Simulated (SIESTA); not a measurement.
Crystal: BiTe3.

```
Bi Te
1.0
     2.15840    1.24615    8.29153
    -2.15840    1.24615    8.29153
     0.00000   -2.49230    8.29153
Bi Te
1 3
Direct
  0.60743 0.60743 0.60743
  0.19482 0.19482 0.19482
  0.02272 0.02272 0.02272
  0.77652 0.77652 0.77652
```

The cell comes from a database or a generator and needn't be the stable form of this composition.

```yaml
Program: SIESTA 5.4.2
Task: single point
Functional: PBEsol
Potentials_or_basis: PseudoDojo 0.4 standard (PBEsol files)
Basis: DZP (energy shift 0.003 Ry; two zetas on semicore shells)
Grid_cutoff: 500 Ry
Energy_shift: 0.003 Ry
k_mesh: 7 × 7 × 7
Occupations: fermi-dirac, width 0.05 eV
Spin: no spin polarisation
```

On this cell: pressure -1.6 GPa; largest force 0.090 eV/Å; band gap on the k mesh none (metal or under the smearing width).

The same run follows on a disturbed copy (atoms moved at random, drawn with an rms of 0.05 Å):

```
Bi Te
1.0
     2.15840    1.24615    8.29153
    -2.15840    1.24615    8.29153
     0.00000   -2.49230    8.29153
Bi Te
1 3
Direct
  0.59955 0.61744 0.60322
  0.21112 0.18610 0.18886
  0.01538 0.02552 0.02729
  0.76983 0.77415 0.79107
```

Task: What changes?

Result: The energy (extrapolated to zero smearing) moves by +3.8 meV/atom; pressure -1.5 GPa; largest force 0.239 eV/Å; band gap on the k mesh none (metal or under the smearing width).

Forces in eV/Å, atoms in the order of the input:
```
Bi   0.123 -0.061  0.195
Te  -0.172 -0.045  0.032
Te   0.054  0.075 -0.017
Te  -0.006  0.031 -0.209
```

Stress tensor (GPa, compression positive):
```
-1.56 -0.27  0.51
-0.27 -1.47  0.11
 0.51  0.11 -1.49
```

Caveats: spin-orbit coupling is left out, which moves the levels of the heavy elements; the basis of atomic orbitals isn't converged, which shifts pressures, moduli and gaps.

Time and hardware: two timed runs behind this (PBEsol single point; inputs of 4 atoms) needed 2.6 min of wall time each, on one thread of Intel Xeon 6975P-C (Granite Rapids). Launch command: `siesta < BiTe3.fdf > BiTe3.out 2>&1`. The hosts were shared, so the times are rough.
